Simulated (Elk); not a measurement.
## Zn: interstitial charge as volume per atom varies

Results calculated with Elk 11.2.3 patched, not measured. All-electron APW+lo DFT of a crystal at fixed atoms; charges and moments inside the muffin-tin spheres and between them, moments signed along the start.

Cell of the first row (space group Im-3m, No. 229):
```
CELL_PARAMETERS angstrom
-1.53700 1.53700 1.53700
1.53700 -1.53700 1.53700
1.53700 1.53700 -1.53700
ATOMIC_POSITIONS crystal
Zn 0.00000 0.00000 0.00000
```

Settings of every row: method all-electron APW+lo; functional PBE; relativity scalar; k mesh 13x13x13; filling fermi-dirac; smearing width 0.0816 eV; radius times cutoff 8; density cutoff 16 1/bohr; wave l max 10; potential l max 7; inner l max 3; radial mesh scale 2; empty states per atom 8; radial step 4; loop limit 120; point nuclei yes; added local orbitals none.

Atom:
| element | start moment (sign of the seed field) | sphere radius (Å) |
| --- | --- | --- |
| Zn | 0 | 1.2489 |

Limits: the cell comes from a prototype or a list of computed structures and needn't be the stable phase.

| row | volume per atom (Å³) | interstitial charge (electrons) |
| --- | --- | --- |
| 1 | 14.524 | 1.1200 |
| 2 | 14.532 | 1.1205 |
| 3 | 14.833 | 1.1406 |
| 4 | 14.988 | 1.1502 |
| 5 | 15.142 | 1.1596 |
| 6 | 15.297 | 1.1686 |
| 7 | 15.451 | 1.1774 |
| 8 | 15.606 | 1.1858 |
| 9 | 15.76 | 1.1938 |
| 10 | 16.069 | 1.2092 |
| 11 | 16.378 | ? |

Question: what interstitial charge should row 11 give?

Worked fit of interstitial charge. Take t = volume per atom − 15, in Å³. The shown rows have t = -0.476, -0.468, -0.167, -0.012, 0.142, 0.297, 0.451, 0.606, 0.76, 1.069. Least squares give interstitial charge = 1.15094 + 0.061703 × t − 0.006804 × t² electrons; a straight line predicts inner rows, each left out in turn, worse (root mean square 0.0015 against 9.9e-05 electrons). The rows lie off it by 0.0000, -0.0001, 0.0002, 0.0000, 0.0000, -0.0001, 0.0000, 0.0000, -0.0001, 0.0001. The withheld row has t = 1.378, so the fit gives 1.15094 + 0.061703 × (1.378) − 0.006804 × (1.378)² = 1.2230 electrons.

The calculation gave 1.2235 electrons. The fit lies 0.0005 electrons (0.48 % of the column's range) below it; its largest miss of a shown row is 0.0002 electrons. This row lies beyond the range of the fit.

Run times: 11 timed runs behind this needed 8.7 to 19 s of wall time each (median 9 s), on one thread of Arm Neoverse N1 or Intel Xeon 6975P-C (Granite Rapids), where recorded. Some hosts were shared, so the times are rough.
